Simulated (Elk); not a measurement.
**Momentum density of Si (Fd-3m)**

```
Si
1.0
     0.00000    2.71356    2.71356
     2.71356    0.00000    2.71356
     2.71356    2.71356    0.00000
Si
2
Direct
  0.25000 0.25000 0.25000
  0.00000 0.00000 0.00000
```

The conventional cell has a = 5.427 Å, b = 5.427 Å, c = 5.427 Å, α = 90.00°, β = 90.00°, γ = 90.00°. Si (atom 1) is surrounded by 4 Si at 2.35 Å.

Computed, not measured; unless marked otherwise by LDA, all-electron APW+lo in Elk 11.2.3 with local patches, scalar-relativistic. k mesh 10×10×10, Fermi-Dirac smearing of 0.027 eV, RKmax 7.5. Cell and positions are as listed in the database, not relaxed.

The momentum density of the 8 electrons in bands (cores left out) is summed up to 8 bohr⁻¹ and integrated over planes: J(p) = ∬ ρ(p) d²p⊥, in electrons a cell per bohr⁻¹, impulse approximation, no correlation correction.

**Question.** What are the directional profiles (Cartesian directions)?

**Answer.** 

| p (bohr⁻¹) | J[100] | J[110] | J[111] |
| --- | --- | --- | --- |
| 0.00 | 5.419 | 5.505 | 5.341 |
| 0.25 | 5.207 | 5.118 | 5.086 |
| 0.50 | 4.102 | 3.889 | 4.174 |
| 0.75 | 2.180 | 2.578 | 2.290 |
| 1.00 | 0.716 | 0.587 | 0.712 |
| 1.25 | 0.245 | 0.216 | 0.218 |
| 1.50 | 0.141 | 0.145 | 0.141 |
| 1.75 | 0.107 | 0.107 | 0.115 |
| 2.00 | 0.092 | 0.087 | 0.092 |
| 2.25 | 0.077 | 0.076 | 0.069 |
| 2.50 | 0.064 | 0.068 | 0.051 |
| 2.75 | 0.053 | 0.049 | 0.044 |
| 3.00 | 0.042 | 0.041 | 0.044 |
| 3.25 | 0.035 | 0.036 | 0.044 |
| 3.50 | 0.027 | 0.030 | 0.036 |
| 3.75 | 0.022 | 0.020 | 0.023 |
| 4.00 | 0.018 | 0.017 | 0.012 |

**Question.** How many electrons have |p| along the first direction under 4 bohr⁻¹, and how large is the anisotropy?

**Answer.** Twice the area under J[100] is 7.91 (the cutoff trims the planes, and the coarse grid in p adds an error of a per cent or so) of 8; the rest lies at higher momentum, in the tails that orthogonality to the cores and any tightly bound shells give, or beyond the cutoff. Against J[100], the largest difference is J[110] − J[100] near p = 0.75, 0.398, or 7.4 % of J(0).

Keep in mind: an audit marked the listed cell as up to 0.3 per cent off later refinements; this read-out of Elk was held against a second program or published values on a few crystals only.

Timing: the Elk run behind this (2 atoms in its input, one SCF iteration) took 71 s on one thread of Arm Neoverse V1. Launch command: `OMP_NUM_THREADS=1 elk`. The host was shared with other jobs.
